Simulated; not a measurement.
**BaO2: single point with HSE06 form with a typed share of exact exchange**

Crystal: BaO2.

```
Ba O
1.0
    -1.90080    1.90080    3.38930
     1.90080   -1.90080    3.38930
     1.90080    1.90080   -3.38930
Ba O
1 2
Direct
  0.00000 0.00000 0.00000
  0.60930 0.60930 0.00000
  0.39070 0.39070 0.00000
```

```json
{"Program": "unnamed code", "Task": "single point", "Functional": "HSE06 form with a typed share of exact exchange", "Potentials or basis": "built-in PAW", "Cutoff": "420 eV (not typed: the program's choice for these potentials)", "k mesh": "6 × 6 × 6", "Occupations": "fermi-dirac, width 0.05 eV", "Spin": "no spin polarisation", "Share of exact exchange": "0.35"}
```

```yaml
Pressure: -0.9 GPa
Largest_force: 0.969 eV/Å
Band_gap_on_the_k_mesh: 4.46 eV, direct
```

Forces in eV/Å, atoms in the order of the input:
```
Ba   0.000  0.000  0.000
O    0.000  0.000 -0.969
O    0.000  0.000  0.969
```

Stress tensor (GPa, compression positive):
```
-0.01  0.00  0.00
 0.00 -0.01  0.00
 0.00  0.00 -2.75
```

Levels at points of the mesh, in eV from the valence-band top:
| k point | band 7 | band 8 | band 9 | band 10 | band 11 | band 12 | band 13 | band 14 | band 15 |
| --- | --- | --- | --- | --- | --- | --- | --- | --- | --- |
| (0.00, 0.00, 0.00) | -6.04 | -3.82 | -3.82 | -1.22 | -1.22 | 5.73 | 7.12 | 8.86 | 9.91 |
| (0.00, 0.00, -0.50) | -5.39 | -3.38 | -3.36 | -2.32 | -0.24 | 8.44 | 8.83 | 9.23 | 10.64 |
| (0.00, -0.50, 0.00) | -5.10 | -4.99 | -4.54 | -0.50 | -0.41 | 5.98 | 7.60 | 8.67 | 9.79 |
| (-0.50, -0.50, -0.50) | -4.96 | -3.75 | -3.75 | 0.00 | 0.00 | 4.46 | 7.70 | 8.53 | 10.71 |

It took 30 s on 2 threads of Arm Neoverse V2, on a shared host, peak memory 1.6 GiB.

Caveat: the pressure holds a Pulay correction of +0.3 GPa for the finite cutoff; spin-orbit coupling is left out, which moves the levels of the heavy elements; the PAW data sets come from PBE, with cores solved anew for the run's functional, which leaves a small shift of forces and pressure; the thresholds are loose for stress. A k mesh can miss the band edges.
